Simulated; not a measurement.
# Polymorphs of Nb

All numbers below come from an electronic-structure code, DFT PBE, scalar-relativistic, plane waves, PAW. Settings: cutoff 420 eV, Γ-centred meshes no coarser than 0.19 Å⁻¹ for metals and 0.3 Å⁻¹ for insulators (2π included), Gaussian smearing.

Temperature and zero-point effects are left out. Only the structures computed here compete, so a lower one can exist. The k mesh leaves about 4 meV/atom of noise in metals. No run is spin-polarised.

```tsv
#	started from	space group	atoms	V (Å³/atom)	ΔE (meV/atom)	gap on mesh (eV)
1	database cell	Im-3m (No. 229)	1	18.1	0	0.00
2	database cell	R-3m (No. 166)	1	18.1	2	0.00
3	beta-tungsten (A15) type	Pm-3n (No. 223)	8	18.6	104	0.00
4	sites of a reported N cell, changed	Pnma (No. 62)	4	18.4	111	0.00
5	indium (bct) type	I4/mmm (No. 139)	1	18.5	143	0.00
6	database cell	P-1 (No. 2)	12	18.7	175	0.00
7	omega type	P6/mmm (No. 191)	3	18.5	199	0.00
8	alpha-mercury type	R-3m (No. 166)	1	18.6	267	0.00
9	dhcp type	P6_3/mmc (No. 194)	4	18.7	287	0.00
10	samarium (9R) type	R-3m (No. 166)	3	18.7	290	0.00
11	hcp type	P6_3/mmc (No. 194)	2	18.7	294	0.00
12	fcc type	Fm-3m (No. 225)	1	18.8	323	0.00
13	sites of a reported C cell, changed	R-3m (No. 166)	8	18.7	329	0.00
14	alpha-gallium type, changed	Fmmm (No. 69)	2	18.9	341	0.00
15	lonsdaleite type, changed	P6_3/mmc (No. 194)	4	19.0	476	0.00
16	beta-tin type	I4_1/amd (No. 141)	2	19.2	600	0.00
17	simple hexagonal type	P6/mmm (No. 191)	1	19.4	620	0.00
18	alpha-boron type, changed	R-3m (No. 166)	12	21.7	996	0.00
19	a random cell	R32 (No. 155)	5	21.2	1021	0.00
20	graphite type, changed	P6_3/mmc (No. 194)	4	21.7	1360	0.00
21	sites of a reported Si cell, changed	Ia-3d (No. 230)	8	21.7	1647	0.00
22	diamond type	Fd-3m (No. 227)	2	25.7	2532	0.00
```

The first two are tied within the noise. The first: Space group Im-3m (No. 229), cubic, a = 3.310 Å. Nb has 8 Nb at 2.87 Å and 6 Nb at 3.31 Å.

Space group Im-3m (No. 229). a = 3.310 Å, b = 3.310 Å, c = 3.310 Å, α = 90.00°, β = 90.00°, γ = 90.00°
```json
{"atom": "Nb", "site": "2a", "symmetry": "m-3m", "x": "0.0000", "y": "0.0000", "z": "0.0000"}
```

The second: Space group R-3m (No. 166), trigonal, a = 4.754 Å, c = 2.780 Å. Around Nb lie 8 Nb at 2.78–2.90 Å and 6 Nb at 3.31 Å.

Cost: 42 of the runs behind this (PBE cell relaxation) took 2.2 s to 11 min of wall time each (median 60 s), on 1 to 8 threads of various Arm Neoverse and Intel Xeon processors (where recorded). Some hosts were shared, so the times are rough. The program was a development build.
